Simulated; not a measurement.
AlAu: frozen-core PAW against all-electron methods

```
CELL_PARAMETERS angstrom
3.22394 0.00000 0.00000
0.00000 3.22394 0.00000
0.00000 0.00000 3.22394
ATOMIC_POSITIONS crystal
Al 0.00000 0.00000 0.03722
Au 0.50000 0.50000 0.50000
```

Atoms are numbered in the order listed.

Structure from Materials Project entry mp-10871 (possibly hypothetical), not relaxed further. The listed cell was then made from it by scaling, straining or moving an atom.

No spin–orbit coupling, which matters for the heavy atoms here.

Methods: DFT, PBE, PAW with the program's default frozen-core files, scalar-relativistic; DFT, PBE, all-electron LAPW, scalar-relativistic.

For PAW: a Γ-centred 13×13×13 k mesh, Fermi–Dirac smearing of 0.05 eV, cutoff 420 eV, no spin polarisation. LAPW targets a basis error of 0.25 meV/atom. The runs share mesh, smearing and spin set-up. Plane-wave (PAW) pressures include the program's estimate of the Pulay term.

Stress and pressure are positive in compression.

The change that made this cell: atom 1 (Al) moved by (0.0000, 0.0000, 0.1200) Å.

PAW results:

```csv
quantity,PAW
pressure (GPa),0.25
stress xx (GPa),0.36
stress zz (GPa),0.02
"force on Al1, z (eV/Å)",-0.205
"force on Au2, z (eV/Å)",0.205
```

Problem. What does LAPW (all electrons) give for the same quantities?

Solution. 
```tsv
quantity	LAPW
pressure (GPa)	0.26
stress xx (GPa)	0.37
stress zz (GPa)	0.02
force on Al1, z (eV/Å)	-0.206
force on Au2, z (eV/Å)	0.206
```

Of two timed runs behind this (inputs of 2 atoms), the shorter took 13 s of wall time and the longer 2.1 min, on one thread (processor not recorded). Launch command: `dft run input.yaml --threads 1 --pin off --max-ram 2048MiB --backend cpu --events-out ev --progress --plain --runs-dir out`. The program was a development build.
